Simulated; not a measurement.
**Two states of VClO**

```yaml
crystal:
  lattice:
    - [3.74359, 0.00000, 0.00000]
    - [0.00000, 3.26822, 0.00000]
    - [0.00000, 0.00000, 7.83382]
  atoms:
    - { symbol: V, position: [0.00000, 0.50000, 0.11480] }
    - { symbol: V, position: [0.50000, 0.00000, 0.88520] }
    - { symbol: Cl, position: [0.00000, 0.00000, 0.32790] }
    - { symbol: Cl, position: [0.50000, 0.50000, 0.67210] }
    - { symbol: O, position: [0.00000, 0.00000, 0.95420] }
    - { symbol: O, position: [0.50000, 0.50000, 0.04580] }
```

Single point with PBE, with U = 5.56 eV and J = 0.49 eV on V d (all-electron-ortho-atomic projectors). Cutoff 420 eV, PAW datasets, 6×6×3 Γ-centred k mesh, fermi-dirac filling (width 0.1 eV).

State A: V1 up, V2 up (collinear spin). State B: V1 up, V2 down (collinear spin).

Compare the two self-consistent states.

State A is lower by 1.7 meV an atom at zero smearing.

```
state  free energy (meV/atom)  largest moment in a small sphere (μB)  net moment (μB/cell)  gap on mesh (eV)  pressure (GPa)  largest force (eV/Å)
    A                     0.0                                   1.50                  4.00              2.81            11.7                  0.90
    B                     1.7                                   1.49                  0.00              2.86            11.7                  0.90
```

Origin: a database entry at a rescaled volume. Caveats: atoms or cell far from equilibrium; an odd or shifted mesh can miss the band edges, so this level's true gap may be smaller.

Run times: of two timed runs behind this (inputs of 6 atoms), the shorter took 81 s of wall time and the longer 82 s, on one thread (processor not recorded). The program was a development build.
